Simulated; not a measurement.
## Collinear states of YFe₂

Computed with DFT r2SCAN, scalar-relativistic, plane waves, PAW.

```
CELL_PARAMETERS angstrom
0.00000 3.67459 3.67459
3.67459 0.00000 3.67459
3.67459 3.67459 0.00000
ATOMIC_POSITIONS crystal
Y 0.25000 0.25000 0.25000
Y 0.00000 0.00000 0.00000
Fe 0.62500 0.62500 0.62500
Fe 0.12500 0.62500 0.62500
Fe 0.62500 0.12500 0.62500
Fe 0.62500 0.62500 0.12500
```

```json
{"plane-wave cutoff": "500 eV", "Γ-centred k-mesh": "8×8×8", "occupation rule": "Gaussian smearing, 0.1 eV", "list of starting moments (μB, in atom order)": "1 1 4 4 4 4", "check for lower electronic states after the SCF": "off"}
```

All runs keep this geometry, which stands near equilibrium for the lowest state (largest force there 0.000 eV/Å, pressure 0.2 GPa) and needn't be a stable compound; relaxing each order would shift the differences by some 58 meV/atom, going by the pressures and a bulk modulus of about 150 GPa. Signs run over the atoms with starting moments. r2SCAN tends to overstate moments in metals. Site moments are spin moments in atom-centred spheres that scale with the neighbour distance. The states are those that the runs reached from these starts; a lower one can exist.

Task: Order the starts by the energy of the state that they reach, lowest first.
A. no spin
B. ferromagnetic
C. antiferromagnetic in the cell, signs +-++--

Result: B (0.00 meV/atom), C (217 meV/atom), A (571 meV/atom).

```tsv
start	ends	energy above lowest (meV/atom)	site moments (μB)	gap on mesh (eV)	P (GPa)
no spin	non-magnetic	571	none over 0.05	metal	-13.0
ferromagnetic	ferromagnetic	0.00	Y -0.57 (×2), Fe +2.56 (×4)	metal	0.2
antiferromagnetic in the cell, signs +-++--	antiferromagnetic	217	Fe +2.42 (×2), Fe -2.42 (×2)	metal	1.5
```

Cost: 3 runs of about 4.9 core-minutes in all, on Intel Xeon Platinum 8581C (Emerald Rapids) (shared hosts).